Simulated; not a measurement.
# Re: squeezing one contact

The task here is to estimate one member of a computed series from the others.

Method: DFT PBEsol, with the methods named in each step.

3 further runs of the same task are left out: 3 that didn't finish. Runs told in other sessions of the task aren't counted.

### Starting point

The structure is hexagonal, space group P6_3/mmc (No. 194). Conventional cell: a = 2.765 Å, b = 2.765 Å, c = 4.474 Å, α = 90.00°, β = 90.00°, γ = 120.00°. Re (site symmetry -6m2) is surrounded by 12 Re at 2.75 to 2.77 Å.

Coordinates:

```
CELL_PARAMETERS angstrom
2.76534 0.00000 0.00000
-1.38267 2.39485 0.00000
0.00000 0.00000 4.47358
ATOMIC_POSITIONS crystal
Re 0.33333 0.66667 0.25000
Re 0.66667 0.33333 0.75000
```

Atoms are numbered in the order of the input: Re1, Re2.

Set-up of the first run:

Contents of input.yaml:

```yaml
crystal:
  lattice:
    - [2.7653363785, 0.0, 0.0]
    - [-1.3826681893, 2.3948515538, 0.0]
    - [0.0, 0.0, 4.47357663]
  atoms:
    - { symbol: Re, position: [0.3333333333, 0.6666666667, 0.25] }
    - { symbol: Re, position: [0.6666666667, 0.3333333333, 0.75] }
kpoints:
  mp_grid: { grid: [12, 12, 7] }
scf:
  occupations: { method: fermi_dirac, width: 0.05 }
hamiltonian:
  xc: pbesol
  pseudopotentials: { kind: all_electron, lapw: { basis_error: 0.001 } }
output:
  forces: true
  stress: true
  eigenvalues: true
  populations: true
```

Started as:

```bash
dft run input.yaml --threads 1 --pin off --max-ram 2048MiB --backend cpu --events-out ev --progress --plain --runs-dir out
```

Among the steps run: The bond as given, LAPW; Shortest bond scaled by 1, crystal datasets; Shortest bond scaled by 1.1, LAPW; Shortest bond scaled by 1.1, crystal datasets; Shortest bond scaled by 0.76, LAPW.

One table of the session follows, with a row left open; its other results are not shown here.

| method | length (Å) | force along the bond (eV/Å) | pressure (GPa) | largest force (eV/Å) |
| --- | --- | --- | --- | --- |
| LAPW | 2.089 | 12.795 | 60.81 | 13.210 |
| LAPW | 2.748 | 0.000 | -6.46 | 0.000 |
| LAPW | 3.023 | -2.393 | 2.59 | 2.452 |
| PAW | 1.594 | 86.350 | 318.27 | 86.634 |
| PAW | 1.759 | 44.060 | 188.13 | 44.612 |
| PAW | 2.089 | 12.834 | 61.08 | 13.249 |
| PAW | 2.748 | 0.000 | -6.57 | 0.000 |
| PAW | 3.023 | -2.388 | 2.51 | 2.447 |
| PAW (level accurate) | 1.594 | ? | ? | ? |
| crystal datasets | 2.748 | 0.000 | -6.46 | 0.000 |
| crystal datasets | 3.023 | -2.393 | 2.59 | 2.452 |

Q: Estimate the row for PAW (level accurate), 1.594 from the others.

**Answer.** force along the bond (eV/Å): 83.206; pressure (GPa): 308.69; largest force (eV/Å): 83.503. In the column «force along the bond (eV/Å)» it lies between PAW, 1.759 (44.060) and PAW, 1.594 (86.350).

Limits of these values: Rows by PAW come from runs of the same series that aren't printed here. At pressures up to 318 GPa the PAW spheres may overlap and frozen cores may not hold, so those PAW values are rough without an all-electron check. Warnings in the runs' records: crystal datasets made, gradients without spin orbit.

Cost: 11 timed runs behind this (inputs of 2 atoms) took 2.6 s to 4.2 min of wall time each (median 21 s), on one thread of Arm Neoverse V2. The hosts were shared with other jobs. The program was a development build.
